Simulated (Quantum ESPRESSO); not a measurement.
Runs of Quantum ESPRESSO 7.5 on AlP. It takes space group F-43m (No. 216, cubic). The conventional cell has a = 5.451 Å, b = 5.451 Å, c = 5.451 Å, α = 90.00°, β = 90.00°, γ = 90.00°. Around P (site symmetry -43m) lie 4 Al at 2.36 Å. Al (site symmetry -43m) is surrounded by 4 P at 2.36 Å. 

```csv
k mesh,mesh quality,gap on the mesh (eV),pressure (GPa)
2 × 2 × 2,coarse,1.37,(a)
8 × 8 × 8,not flagged,1.57,2.6
10 × 10 × 10,not flagged,1.57,2.6
6 × 6 × 6,not flagged,1.57,2.7
4 × 4 × 4,coarse,(b),3.0
```

Alike in all rows: task dielectric tensor; level PBE; potentials or basis GBRV 1.5 PBE; no spin polarisation; cell as given; cutoff (eV) 612; smearing fermi-dirac 0.05 eV.

Task: Estimate the missing entries.

Result: (a) 8.8; (b) 1.55.

Caveats: some runs use coarse meshes; on a mesh that holds Γ this program's dielectric tensor can be off by some percent beyond the error of the mesh (some runs); the cell is more than 3 GPa from zero pressure, which shifts response properties (some runs).

A k mesh can miss the band edges.

Run times: 5 timed runs behind this (inputs of 2 atoms) needed 47 s to 2.3 min of wall time each (median 73 s), on one thread of Intel Xeon at 2.5 GHz (Skylake/Cascade Lake). The hosts were shared, so the times are rough.
